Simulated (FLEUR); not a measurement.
# PtSe2 (Sudovikovite) (P-3m1) in FLEUR: a series of runs

The runs below take PtSe2 (Sudovikovite) through band structure, equation of state, with RPBE.

Everything below comes from runs of FLEUR MaX-R8.1 (later development tree). Logs are shortened: lines on timing, memory, paths and dates and some standing lists are left out, and cuts for length are marked.

**1. The crystal as given**

The structure is trigonal, space group P-3m1 (No. 164). Conventional cell: a = 3.724 Å, b = 3.724 Å, c = 5.062 Å, α = 90.00°, β = 90.00°, γ = 120.00°. Pt (site symmetry -3m) is surrounded by 6 Se at 2.49 Å. Around Se (site symmetry 3m) lie 3 Pt at 2.49 Å.

**2. Band structure, RPBE**

File inp.xml:

```xml
<?xml version="1.0" encoding="UTF-8" standalone="no"?>
<fleurInput fleurInputVersion="0.39">
   <comment>
      PtSe2                                                                                               
   </comment>
   <calculationSetup>
      <cutoffs Kmax="5.16" Gmax="16.0" GmaxXC="16.0" numbands="0"/>
      <scfLoop itmax="60" minDistance="0.00001" maxIterBroyd="15" imix="Anderson" alpha="0.05" precondParam="0.0" spinf="2.0" sdNocoIR="T"/>
      <coreElectrons ctail="T" frcor="F" kcrel="0" coretail_lmax="0"/>
      <xcFunctional name="Rpbe" relativisticCorrections="F"/>
      <magnetism jspins="1"/>
      <soc l_soc="F" theta="0.0" phi="0.0" spav="F"/>
      <expertModes spex="0" secvar="F"/>
      <geometryOptimization l_f="F" forcealpha="1.0" forcemix="BFGS" epsdisp="0.00001" epsforce="0.00001"/>
      <ldaU l_linMix="F" mixParam="0.05" spinf="1.0"/>
   </calculationSetup>
   <cell>
      <bzIntegration valenceElectrons="50.0" mode="hist" fermiSmearingEnergy="0.00183747">
         <kPointListSelection listName="default-1"/>
         <!-- k-points included here -->
         <xi:include xmlns:xi="http://www.w3.org/2001/XInclude" href="kpts.xml"> </xi:include>
      </bzIntegration>
      <!-- symmetry operations included here -->
      <xi:include xmlns:xi="http://www.w3.org/2001/XInclude" href="sym.xml"> </xi:include>
      <bulkLattice scale="1.0">
         <bravaisMatrix>
[... 33 lines left out ...]
         <energyParameters s="4" p="4" d="4" f="4"/>
         <lo type="SCLO" l="2" n="3" eDeriv="0"/>
         <lo type="SCLO" l="0" n="4" eDeriv="2"/>
         <lo type="SCLO" l="1" n="4" eDeriv="2"/>
         <lo type="SCLO" l="3" n="4" eDeriv="2"/>
      </species>
   </atomSpecies>
   <atomGroups>
      <atomGroup species="Platinum (Pt)">
         <relPos label="                   1">.0000000000 .0000000000 .0000000000</relPos>
         <force calculate="T" relaxXYZ="TTT"/>
      </atomGroup>
      <atomGroup species="Selenium (Se)">
         <relPos label="                   2">-1.000/3.000 1.000/3.000 -1.000/4.000</relPos>
         <relPos label="                   3">1.000/3.000 -1.000/3.000 1.000/4.000</relPos>
         <force calculate="T" relaxXYZ="TTT"/>
      </atomGroup>
   </atomGroups>
   <output dos="F" band="F" slice="F">
      <checks vchk="F" cdinf="F"/>
      <bandDOS minEnergy="-.5*Htr" maxEnergy="0.5*Htr" sigma="0.015" storeEVData="T"/>
      <vacuumDOS vacdos="F" integ="F" star="F" nstars="0" locx1="0.0" locy1="0.0" locx2="0.0" locy2="0.0" nstm="0" tworkf="0.0"/>
      <unfoldingBand unfoldBand="F" supercellX="1" supercellY="1" supercellZ="1"/>
      <plotting iplot="0" polar="F">
         <plot TwoD="T" vec1="  1.0  0.0  0.0" vec2="  0.0  1.0  0.0" vec3="  0.0  0.0  1.0" zero="  0.0  0.0  0.0" file="plot"/>
      </plotting>
      <chargeDensitySlicing numkpt="0" minEigenval="0.0" maxEigenval="0.0" nnne="0" pallst="F"/>
      <specialOutput eonly="F"/>
      <moessbauerParams electricFieldGradient="T" isomerShift="T" coreHyperfine="T" valenceHyperfine="T"/>
      <magneticCircularDichroism mcd="F" energyLo="-10.0" energyUp="0.0"/>
   </output>
  <!-- We include the file relax.xml here to enable relaxations (see documentation) -->
  <xi:include xmlns:xi="http://www.w3.org/2001/XInclude" href="relax.xml"> <xi:fallback/> </xi:include>
</fleurInput>
```

File crystal.txt:

```
PtSe2
&input cartesian=F /
3.7240000000  0.0000000000  0.0000000000
-1.8620000000  3.2250786037  0.0000000000
0.0000000000  0.0000000000  5.0620000000
1.8897261246
1.0 1.0 1.0

3
78 0.0000000000  0.0000000000  0.0000000000
34 0.6666666667  0.3333333333  0.7500000000
34 0.3333333333  0.6666666667  0.2500000000

&kpt div1=8 div2=8 div3=5 gamma=T /
```

File inp.xml (bands):

```
<?xml version="1.0" encoding="UTF-8" standalone="no"?>
<fleurInput fleurInputVersion="0.39">
   <comment>
      PtSe2                                                                                               
   </comment>
   <calculationSetup>
      <cutoffs Kmax="5.16" Gmax="16.0" GmaxXC="16.0" numbands="0"/>
      <scfLoop itmax="60" minDistance="0.00001" maxIterBroyd="15" imix="Anderson" alpha="0.05" precondParam="0.0" spinf="2.0" sdNocoIR="T"/>
      <coreElectrons ctail="T" frcor="F" kcrel="0" coretail_lmax="0"/>
      <xcFunctional name="Rpbe" relativisticCorrections="F"/>
      <magnetism jspins="1"/>
      <soc l_soc="F" theta="0.0" phi="0.0" spav="F"/>
      <expertModes spex="0" secvar="F"/>
      <geometryOptimization l_f="F" forcealpha="1.0" forcemix="BFGS" epsdisp="0.00001" epsforce="0.00001"/>
      <ldaU l_linMix="F" mixParam="0.05" spinf="1.0"/>
   </calculationSetup>
   <cell>
      <bzIntegration valenceElectrons="50.0" mode="hist" fermiSmearingEnergy="0.00183747">
         <kPointListSelection listName="path-1"/>
         <!-- k-points included here -->
         <xi:include xmlns:xi="http://www.w3.org/2001/XInclude" href="kpts.xml"> </xi:include>
      </bzIntegration>
      <!-- symmetry operations included here -->
      <xi:include xmlns:xi="http://www.w3.org/2001/XInclude" href="sym.xml"> </xi:include>
      <bulkLattice scale="1.0">
         <bravaisMatrix>
            <row-1>    7.0373400880104002     0.0000000000000000     0.0000000000000000</row-1>
[... 34 lines left out ...]
         <lo type="SCLO" l="0" n="4" eDeriv="2"/>
         <lo type="SCLO" l="1" n="4" eDeriv="2"/>
         <lo type="SCLO" l="3" n="4" eDeriv="2"/>
      </species>
   </atomSpecies>
   <atomGroups>
      <atomGroup species="Platinum (Pt)">
         <relPos label="                   1">.0000000000 .0000000000 .0000000000</relPos>
         <force calculate="T" relaxXYZ="TTT"/>
      </atomGroup>
      <atomGroup species="Selenium (Se)">
         <relPos label="                   2">-1.000/3.000 1.000/3.000 -1.000/4.000</relPos>
         <relPos label="                   3">1.000/3.000 -1.000/3.000 1.000/4.000</relPos>
         <force calculate="T" relaxXYZ="TTT"/>
      </atomGroup>
   </atomGroups>
   <output dos="F" band="T" slice="F">
      <checks vchk="F" cdinf="F"/>
      <bandDOS minEnergy="-.5*Htr" maxEnergy="0.5*Htr" sigma="0.015" storeEVData="T"/>
      <vacuumDOS vacdos="F" integ="F" star="F" nstars="0" locx1="0.0" locy1="0.0" locx2="0.0" locy2="0.0" nstm="0" tworkf="0.0"/>
      <unfoldingBand unfoldBand="F" supercellX="1" supercellY="1" supercellZ="1"/>
      <plotting iplot="0" polar="F">
         <plot TwoD="T" vec1="  1.0  0.0  0.0" vec2="  0.0  1.0  0.0" vec3="  0.0  0.0  1.0" zero="  0.0  0.0  0.0" file="plot"/>
      </plotting>
      <chargeDensitySlicing numkpt="0" minEigenval="0.0" maxEigenval="0.0" nnne="0" pallst="F"/>
      <specialOutput eonly="F"/>
      <moessbauerParams electricFieldGradient="T" isomerShift="T" coreHyperfine="T" valenceHyperfine="T"/>
      <magneticCircularDichroism mcd="F" energyLo="-10.0" energyUp="0.0"/>
   </output>
  <!-- We include the file relax.xml here to enable relaxations (see documentation) -->
  <xi:include xmlns:xi="http://www.w3.org/2001/XInclude" href="relax.xml"> <xi:fallback/> </xi:include>
</fleurInput>
```

Potentials or basis: all-electron, FLAPW.

Run with:

```
> inpgen -f crystal.txt -profile fastHighL
> # inp.xml edited to the form shown
> fleur_MPI
> fleur_MPI   # second run, on inp.xml (bands)
```

Output:

```text
Welcome to FLEUR        (www.flapw.de)
      MaX-Release 8.1          (www.max-centre.eu)

 ========== k-point set info ==========
 Selected k-point list: default-1
 k-point list type: mesh
 8 x 8 x 5
 Number of k points: 40

 ------------Calculation Setup---------------------------
 Number of MPI-tasks      :            1
 Number of PE/node        :            1
 Number of OMP-threads    :            1
 Most efficient MPI parallelization for:
           1           2           4           5           8          10          20          40
 Additional eigenvalue parallelization possible
 Number of basis functions:         1064
 Approximate size of matrices (H+S) per k-point:         0.017 GB
 --------------------------------------------------------
 Iteration:     1   Distance:      14.75865071 me/bohr^3
 Iteration:     2   Distance:      12.46849668 me/bohr^3
 Iteration:     3   Distance:       6.32660006 me/bohr^3
 Iteration:     4   Distance:       3.02810036 me/bohr^3
 Iteration:     5   Distance:       1.80836030 me/bohr^3
 Iteration:     6   Distance:       0.49974966 me/bohr^3
 Iteration:     7   Distance:       0.39959478 me/bohr^3
 Iteration:     8   Distance:       0.10208721 me/bohr^3
 Iteration:     9   Distance:       0.03006815 me/bohr^3
 Iteration:    10   Distance:       0.01480082 me/bohr^3
 Iteration:    11   Distance:       0.00311996 me/bohr^3
 Iteration:    12   Distance:       0.00288123 me/bohr^3
 Iteration:    13   Distance:       0.00141524 me/bohr^3
 Iteration:    14   Distance:       0.00047896 me/bohr^3
 Iteration:    15   Distance:       0.00033824 me/bohr^3
 Iteration:    16   Distance:       0.00031346 me/bohr^3
 Iteration:    17   Distance:       0.00021716 me/bohr^3
 Iteration:    18   Distance:       0.00007119 me/bohr^3
 Iteration:    19   Distance:       0.00003087 me/bohr^3
 Iteration:    20   Distance:       0.00002713 me/bohr^3
 Iteration:    21   Distance:       0.00000708 me/bohr^3

 ********************************************************************
 Run finished successfully
 Stop message:
   all done
 ********************************************************************
```

It took 6.2 min on 1 thread of Arm Neoverse V1, shared host; peak memory 0.11 GiB.

What came out:

* Free energy: -634248.1280 eV
* Band gap along the path: none (metal or under the smearing width)
* Valence electrons inside the program's atomic spheres: Pt 16.47; Se 12.85 (radii Pt 2.46, Se 1.9 bohr)

Levels at the corners of the path, in eV from the Fermi level:
```csv
point,band 21,band 22,band 23,band 24,band 25,band 26,band 27,band 28,band 29,band 30
Γ,-4.14,-2.69,-1.21,-1.21,0.29,1.38,1.38,3.73,4.43,7.28
M,-3.79,-3.66,-3.62,-3.54,-3.07,0.64,2.27,4.80,5.92,7.29
K,-4.86,-3.89,-2.80,-1.96,-1.96,0.01,0.01,4.09,7.72,8.84
Γ,-4.14,-2.69,-1.21,-1.21,0.29,1.38,1.38,3.73,4.43,7.28
A,-4.17,-2.99,-1.79,-1.64,-1.64,2.22,2.22,4.88,6.43,6.72
L,-3.65,-3.64,-3.34,-2.98,-1.49,0.93,1.50,4.58,4.96,7.21
H,-4.62,-4.24,-3.80,-2.62,-2.62,1.93,1.93,6.50,7.33,7.33
A,-4.17,-2.99,-1.79,-1.64,-1.64,2.22,2.22,4.88,6.43,6.72
L,-3.65,-3.64,-3.34,-2.98,-1.49,0.93,1.50,4.58,4.96,7.21
M,-3.79,-3.66,-3.62,-3.54,-3.07,0.64,2.27,4.80,5.92,7.29
K,-4.86,-3.89,-2.80,-1.96,-1.96,0.01,0.01,4.09,7.72,8.84
H,-4.62,-4.24,-3.80,-2.62,-2.62,1.93,1.93,6.50,7.33,7.33
```

Core levels (eV from the Fermi level):
```csv
atom,levels
1 Pt,"1s1/2 -78314.5, 2s1/2 -13745.4, 2p1/2 -13169.5, 2p3/2 -11440.8, 3s1/2 -3227.0, 3p1/2 -2969.5, 3p3/2 -2589.4, 4s1/2 -692.5, 3d3/2 -2162.6, 3d5/2 -2080.7, 4p1/2 -583.3, 4p3/2 -492.8, 4d3/2 -314.5, 4d5/2 -297.7, 4f5/2 -70.0, 4f7/2 -66.5"
2 Se,"1s1/2 -12497.1, 2s1/2 -1601.6, 2p1/2 -1435.5, 2p3/2 -1393.8, 3s1/2 -209.0, 3p1/2 -152.3, 3p3/2 -146.4"
3 Se,"1s1/2 -12497.1, 2s1/2 -1601.6, 2p1/2 -1435.5, 2p3/2 -1393.8, 3s1/2 -209.0, 3p1/2 -152.3, 3p3/2 -146.4"
```

Caveat: spin-orbit coupling is left out, which moves the levels of the heavy elements.

**3. Equation of state, RPBE, 19.05 Å³/atom (volume scaled by 0.94)**

Changes to inp.xml since step 2:

```diff
@@ -6,3 +6,3 @@
    <calculationSetup>
-      <cutoffs Kmax="5.16" Gmax="16.0" GmaxXC="16.0" numbands="0"/>
+      <cutoffs Kmax="5.3" Gmax="16.4" GmaxXC="16.4" numbands="0"/>
       <scfLoop itmax="60" minDistance="0.00001" maxIterBroyd="15" imix="Anderson" alpha="0.05" precondParam="0.0" spinf="2.0" sdNocoIR="T"/>
@@ -24,3 +24,3 @@
       <xi:include xmlns:xi="http://www.w3.org/2001/XInclude" href="sym.xml"> </xi:include>
-      <bulkLattice scale="1.0">
+      <bulkLattice scale="0.9795861087">
          <bravaisMatrix>
@@ -34,3 +34,3 @@
       <species name="Platinum (Pt)" element="Pt" atomicNumber="78">
-         <mtSphere radius="2.46" gridPoints="813" logIncrement="0.016"/>
+         <mtSphere radius="2.39" gridPoints="813" logIncrement="0.016"/>
          <atomicCutoffs lmax="10" lnonsphr="8"/>
@@ -51,3 +51,3 @@
       <species name="Selenium (Se)" element="Se" atomicNumber="34">
-         <mtSphere radius="1.9" gridPoints="629" logIncrement="0.019"/>
+         <mtSphere radius="1.85" gridPoints="629" logIncrement="0.019"/>
          <atomicCutoffs lmax="8" lnonsphr="6"/>
```

Potentials or basis: all-electron, FLAPW.

Run with:

```
> inpgen -f crystal.txt -profile fastHighL
> # inp.xml edited to the form shown
> fleur_MPI
```

Run time: 6 min. Hardware: 1 thread of Arm Neoverse V1, shared host; peak memory 0.11 GiB.

It converged, with:

- Free energy: -634247.7861 eV
- Band gap on the k mesh: none (metal or under the smearing width)
- Valence electrons inside the program's atomic spheres: Pt 16.30; Se 12.69 (radii Pt 2.39, Se 1.85 bohr)

**4. Equation of state, RPBE, 19.45 Å³/atom (volume scaled by 0.96)**

Changes to inp.xml since step 3:

```diff
@@ -24,3 +24,3 @@
       <xi:include xmlns:xi="http://www.w3.org/2001/XInclude" href="sym.xml"> </xi:include>
-      <bulkLattice scale="0.9795861087">
+      <bulkLattice scale="0.9864848297">
          <bravaisMatrix>
```

Run with:

```
> inpgen -f crystal.txt -profile fastHighL
> # inp.xml edited to the form shown
> fleur_MPI
```

Wall time 6.5 min (1 thread of Arm Neoverse V1, shared host); peak memory 0.12 GiB.

The run converged. Its results:

* Free energy: -634247.9260 eV
* Band gap on the k mesh: none (metal or under the smearing width)
* Valence electrons inside the program's atomic spheres: Pt 16.26; Se 12.68 (radii Pt 2.39, Se 1.85 bohr)

**5. Equation of state, RPBE, 20.27 Å³/atom**

Changes to inp.xml since step 4:

```diff
@@ -24,3 +24,3 @@
       <xi:include xmlns:xi="http://www.w3.org/2001/XInclude" href="sym.xml"> </xi:include>
-      <bulkLattice scale="0.9864848297">
+      <bulkLattice scale="1.0000000000">
          <bravaisMatrix>
```

Run with:

```
> inpgen -f crystal.txt -profile fastHighL
> # inp.xml edited to the form shown
> fleur_MPI
```

Run time: 7.2 min. Hardware: 1 thread of Arm Neoverse V1, shared host; peak memory 0.12 GiB.

The run converged. Its results:

```
Free energy                                           : -634248.1241 eV
Band gap on the k mesh                                : none (metal or under the smearing width)
Valence electrons inside the program's atomic spheres : Pt 16.19; Se 12.66 (radii Pt 2.39, Se 1.85 bohr)
```

**6. Equation of state, RPBE, 21.08 Å³/atom (volume scaled by 1.04)**

Changes to inp.xml since step 5:

```diff
@@ -24,3 +24,3 @@
       <xi:include xmlns:xi="http://www.w3.org/2001/XInclude" href="sym.xml"> </xi:include>
-      <bulkLattice scale="1.0000000000">
+      <bulkLattice scale="1.0131594038">
          <bravaisMatrix>
```

Potentials or basis: all-electron, FLAPW.

Run with:

```
> inpgen -f crystal.txt -profile fastHighL
> # inp.xml edited to the form shown
> fleur_MPI
```

Run time: 7.7 min. Hardware: 1 thread of Arm Neoverse V1, shared host; peak memory 0.12 GiB.

The run converged. Its results:

* Free energy: -634248.2315 eV
* Band gap on the k mesh: none (metal or under the smearing width)
* Valence electrons inside the program's atomic spheres: Pt 16.13; Se 12.65 (radii Pt 2.39, Se 1.85 bohr)

**7. Equation of state, RPBE, 21.48 Å³/atom (volume scaled by 1.06)**

Changes to inp.xml since step 6:

```diff
@@ -24,3 +24,3 @@
       <xi:include xmlns:xi="http://www.w3.org/2001/XInclude" href="sym.xml"> </xi:include>
-      <bulkLattice scale="1.0131594038">
+      <bulkLattice scale="1.0196128224">
          <bravaisMatrix>
```

Run with:

```
> inpgen -f crystal.txt -profile fastHighL
> # inp.xml edited to the form shown
> fleur_MPI
```

Wall time 8 min (1 thread of Arm Neoverse V1, shared host); peak memory 0.13 GiB.

Results (log left out):

```yaml
Free_energy: -634248.2571 eV
Band_gap_on_the_k_mesh: none (metal or under the smearing width)
Valence_electrons_inside_the_program's_atomic_spheres: Pt 16.10; Se 12.64 (radii Pt 2.39, Se 1.85 bohr)
```

**8. Equation of state, RPBE**

No new run: the results of the series are fitted here.

Results:

```yaml
Equilibrium_volume: "21.94 Å³/atom (rough: see the caveat)"
Bulk_modulus_at_fixed_shape_and_positions: 102 GPa (rough)
```

Energy against volume, from the lowest point:
| volume (Å³/atom) | energy (meV/atom) |
| --- | --- |
| 19.049 | 156.97 |
| 19.455 | 110.35 |
| 20.265 | 44.31 |
| 21.076 | 8.53 |
| 21.481 | 0.00 |

Caveat: the minimum lies near or beyond the end of the volumes run; the cell was scaled at fixed shape and fractional positions, which overstates the stiffness of a crystal with free parameters, most of all of layers and chains. The run has no spin-orbit coupling, so splittings on Pt are missing.
